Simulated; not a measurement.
# Two states of SiNi2O4

```yaml
crystal:
  lattice:
    - [0.00000, 4.05694, 4.05694]
    - [4.05694, 0.00000, 4.05694]
    - [4.05694, 4.05694, 0.00000]
  atoms:
    - { symbol: Ni, position: [0.62500, 0.62500, 0.62500] }
    - { symbol: Ni, position: [0.12500, 0.62500, 0.62500] }
    - { symbol: Ni, position: [0.62500, 0.62500, 0.12500] }
    - { symbol: Ni, position: [0.62500, 0.12500, 0.62500] }
    - { symbol: Si, position: [0.00000, 0.00000, 0.00000] }
    - { symbol: Si, position: [0.25000, 0.25000, 0.25000] }
    - { symbol: O, position: [0.36780, 0.36780, 0.36780] }
    - { symbol: O, position: [0.35340, 0.88220, 0.88220] }
    - { symbol: O, position: [0.36780, 0.36780, 0.89660] }
    - { symbol: O, position: [0.88220, 0.35340, 0.88220] }
    - { symbol: O, position: [0.89660, 0.36780, 0.36780] }
    - { symbol: O, position: [0.88220, 0.88220, 0.88220] }
    - { symbol: O, position: [0.36780, 0.89660, 0.36780] }
    - { symbol: O, position: [0.88220, 0.88220, 0.35340] }
```

Level: PBE; 420 eV; 5×5×5 Γ-centred mesh; fermi-dirac occupations (width 0.013 eV); the program, fixed geometry.

State A: Ni1 up, Ni2 up, Ni3 up, Ni4 down (collinear spin). State B: Ni1 up, Ni2 up, Ni3 up, Ni4 up (collinear spin).

Compare the two self-consistent states.

State B is lower by 3.3 meV an atom at zero smearing.

```json
{"state": "A", "free energy (meV/atom)": "3.3", "largest moment in a small sphere (μB)": "1.58", "net moment (μB/cell)": "4.00", "gap on mesh (eV)": "1.05", "pressure (GPa)": "1.9", "largest force (eV/Å)": "0.58"}
{"state": "B", "free energy (meV/atom)": "0.0", "largest moment in a small sphere (μB)": "1.57", "net moment (μB/cell)": "8.00", "gap on mesh (eV)": "1.08", "pressure (GPa)": "1.8", "largest force (eV/Å)": "0.57"}
```

Origin: a database entry at a rescaled volume. Caveats: an odd or shifted mesh can miss the band edges, so this level's true gap may be smaller; gaps of Fe, Co and Ni magnets come out low on these datasets.

Of two timed runs behind this (inputs of 14 atoms), the shorter took 2.5 min of wall time and the longer 6.9 min, on 2 threads (processor not recorded). The program was a development build.
